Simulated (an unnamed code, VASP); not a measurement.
## AlPt3 in VASP and in the unnamed code

```xyz
4
Lattice="3.8697 0.0000 0.0000 0.0000 3.8697 0.0000 0.0000 0.0000 3.8697" Properties=species:S:1:pos:R:3 pbc="T T T"
Al    0.0000    0.0000    0.0000
Pt    0.0000    1.9348    1.9348
Pt    1.9348    1.9348    0.0000
Pt    1.9348    0.0000    1.9348
```

Alike in both runs: task single point; functional PBE; k mesh 12 × 12 × 12; occupations gaussian, width 0.1 eV; no spin polarisation.

```csv
,VASP,unnamed code
version,VASP 6.6.1,unnamed code
potentials or method,"VASP PAW PBE potentials, release 64 (Al, Pt)","scalar-relativistic, plane waves, PAW"
plane-wave cutoff (eV),520,420
valence electrons in the cell,33,57
```

The unnamed code gave:

| Property | Result |
| --- | --- |
| gap on the k mesh at the Fermi level (eV) | none |
| pressure (GPa) | 9.5 |

What did VASP give for the same quantities?

gap on the k mesh at the Fermi level (eV): none; pressure (GPa): 9.0.

A gap of «none» marks a metal or a gap that the smearing closes. The functional is the same, so the differences come from potentials, cutoffs and numerics. The two sets of potentials don't hold the same shells in valence.

Spin-orbit coupling is left out, which matters for the levels of Pt.

How long it took:

|  | VASP | unnamed code |
| --- | --- | --- |
| wall time | not given | 3.8 s |
| run on | 1 core | 1 thread |
| processor | Intel Xeon Platinum 8375C (Ice Lake) | not recorded |
| launch command | `mpirun -np 1 vasp_std > vasp.out` | `dft run input.yaml --threads 1 --pin off --max-ram 1331MiB --backend cpu --events-out ev --progress --plain --runs-dir out` |

Each run was timed once on a shared host, so it is rough. A time includes anything else that the run computed. The unnamed code was a development build.
